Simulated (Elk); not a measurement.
Momentum density of LaMg (Pm-3m)

```yaml
crystal:
  lattice:
    - [3.96500, 0.00000, 0.00000]
    - [0.00000, 3.96500, 0.00000]
    - [0.00000, 0.00000, 3.96500]
  atoms:
    - { symbol: La, position: [0.50000, 0.50000, 0.50000] }
    - { symbol: Mg, position: [0.00000, 0.00000, 0.00000] }
```

The conventional cell has a = 3.965 Å, b = 3.965 Å, c = 3.965 Å, α = 90.00°, β = 90.00°, γ = 90.00°. Around La (atom 1) lie 8 Mg at 3.43 Å. Around Mg (atom 2) lie 8 La at 3.43 Å.

Level of theory, where no other is named: PBEsol, all-electron APW+lo in Elk 11.2.3 with local patches, scalar-relativistic. k mesh 8×8×8, Fermi-Dirac smearing of 0.027 eV, RKmax 7.5. Cell and positions are as listed in the database, not relaxed.

The momentum density of the 21 electrons in bands (cores left out) is summed up to 8 bohr⁻¹ and integrated over planes: J(p) = ∬ ρ(p) d²p⊥, in electrons a cell per bohr⁻¹, impulse approximation, no correlation correction.

Problem. What are the directional profiles (Cartesian directions)?

Solution. 

```
p (bohr⁻¹)  J[100]  J[110]  J[111]
      0.00   9.755  10.020   9.656
      0.25   9.170   8.957   9.129
      0.50   7.266   7.386   7.420
      0.75   4.912   5.129   4.970
      1.00   3.425   3.278   3.360
      1.25   2.330   2.387   2.378
      1.50   1.733   1.701   1.698
      1.75   1.324   1.311   1.303
      2.00   1.041   1.055   1.055
      2.25   0.867   0.865   0.865
      2.50   0.716   0.721   0.723
      2.75   0.604   0.602   0.603
      3.00   0.498   0.497   0.498
      3.25   0.401   0.405   0.404
      3.50   0.330   0.330   0.329
      3.75   0.267   0.263   0.264
      4.00   0.208   0.210   0.211
```

Problem. How many electrons have |p| along the first direction under 4 bohr⁻¹?

Solution. Twice the area under J[100] is 19.93 (the cutoff trims the planes, and the coarse grid in p adds an error of a per cent or so) of 21; the rest lies at higher momentum, in the tails that orthogonality to the cores and any tightly bound shells give, or beyond the cutoff.

Limits of these numbers: this read-out of Elk was held against a second program or published values on a few crystals only; momentum cutoff trims the tails of tight shells; anisotropy of a metal carries mesh noise.

Cost: the Elk run behind this (2 atoms in its input, one SCF iteration) took 77 s of wall time on one thread of Arm Neoverse V2. Command: `OMP_NUM_THREADS=1 elk`. The host was shared, so the time is rough.
